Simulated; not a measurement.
Input of a run:

File input.yaml:

```yaml
crystal:
  lattice:
    - [3.232, 0.0, 0.0]
    - [-1.616, 2.798994105, 0.0]
    - [0.0, 0.0, 5.147]
  atoms:
    - { symbol: Zr, position: [0.6666666667, 0.3333333333, 0.75] }
    - { symbol: Zr, position: [0.3333333333, 0.6666666667, 0.25] }
kpoints:
  mp_grid: { grid: [9, 9, 5] }
  band_path:
    path:
      - [0.0, 0.0, 0.0]
      - [0.5, 0.0, 0.0]
      - [0.3333333333, 0.3333333333, 0.0]
      - [0.0, 0.0, 0.0]
      - [0.0, 0.0, 0.5]
      - [0.5, 0.0, 0.5]
      - [0.3333333333, 0.3333333333, 0.5]
      - [0.0, 0.0, 0.5]
    npoints: 6
scf:
  occupations: { method: fermi_dirac, width: 0.05 }
hamiltonian:
  xc: r2scan
  pseudopotentials: { kind: all_electron, lapw: { basis_error: 0.001 } }
output:
  forces: true
  stress: true
  eigenvalues: true
```

Potentials or basis: all-electron LAPW, scalar-relativistic.

Launch:

```bash
$ dft run input.yaml --threads 1 --pin off --max-ram 3072MiB --backend cpu --events-out ev --progress --plain --runs-dir out
```

(1) What does it give for the pressure?

(2) Predict the band gap along the path.

## Answers

(1) 0.9 GPa.

(2) none (metal or under the smearing width).

The r2SCAN band structure behind this (2 atoms in its input) took 6.9 s of wall time on one thread of Intel Xeon 6975P-C (Granite Rapids), with a peak memory of 0.42 GiB. The host was shared, so the time is rough. The program was a development build.
